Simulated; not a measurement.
Clean, relaxed (101) surface of WC, space group P-6m2 (No. 187) (top face towards +c; atoms held fixed, by place in the list: 1, 2, 3, 4):

```
CELL_PARAMETERS angstrom
2.89841 0.00000 0.00000
-1.44921 3.78100 0.00000
0.00000 0.00000 22.94437
ATOMIC_POSITIONS crystal
W 0.72036 0.44073 0.37046
C 0.00709 0.01418 0.38410
W 0.44073 0.88145 0.45228
C 0.72745 0.45490 0.46591
W 0.16071 0.32195 0.53469
C 0.44510 0.89103 0.54720
W 0.87611 0.75293 0.61495
C 0.18070 0.36178 0.62715
```

These are results of DFT PBEsol, scalar-relativistic, plane waves, PAW, not measurements. Settings: cutoff 420 eV, Γ-centred mesh 11×8×1 on the computed 8-atom cell, Gaussian smearing of 0.10 eV; no spin polarisation. A dipole correction removes the field between periodic images along c.

F (atom) is put at the bridge (C-W) at (0.03, 0.06) site, one adsorbate per 11.0 Å², and relaxed. The adsorption energy is E(slab + adsorbate) − E(slab) − E(free adsorbate, spin-polarised where open-shell). Heights count from the highest slab atom after relaxation. Bonded neighbours lie within 1.25 times the sum of covalent radii (1.35 for H) and, on that scale, within 12 % of the closest. With the adsorbate the cell is lengthened along c to keep the vacuum.

(1) How strongly does it bind, and where does its anchoring atom end?

(2) How high does its anchoring atom sit over the highest slab atom, and what is the shortest contact with the surface?

(3) The clean face has a work function of 4.55 eV. How does the adsorbate change it?

Each end is the local minimum or symmetric point that its start leads to. The slab is only 5.9 Å thick, so the energies aren't converged with thickness.

Spin polarisation was left out, and a magnetic state may lie lower.

Answers

(1) -4.85 eV; at (0.90, 0.80), 1 bonded neighbour (W).

(2) 1.82 Å; F–W 1.85 Å.

(3) By +3.00 eV.

Wall times, where recorded: PBEsol cell relaxation (2 atoms), 13 s on one thread; PBEsol single point, 2.4 min on 4 threads; PBEsol relaxation (4 runs, 8 to 9 atoms), 3 to 9.4 min each on 2 threads. They ran on various AMD EPYC, Arm Neoverse and Intel Xeon processors (where recorded). Launch command of the longest: `dft run input.yaml --threads 2 --pin off --max-ram 5120MiB --backend cpu --events-out ev --progress --plain --runs-dir out`. The times give a sense of scale, and aren't a controlled comparison. Some hosts were shared, so the times are rough. The program was a development build.
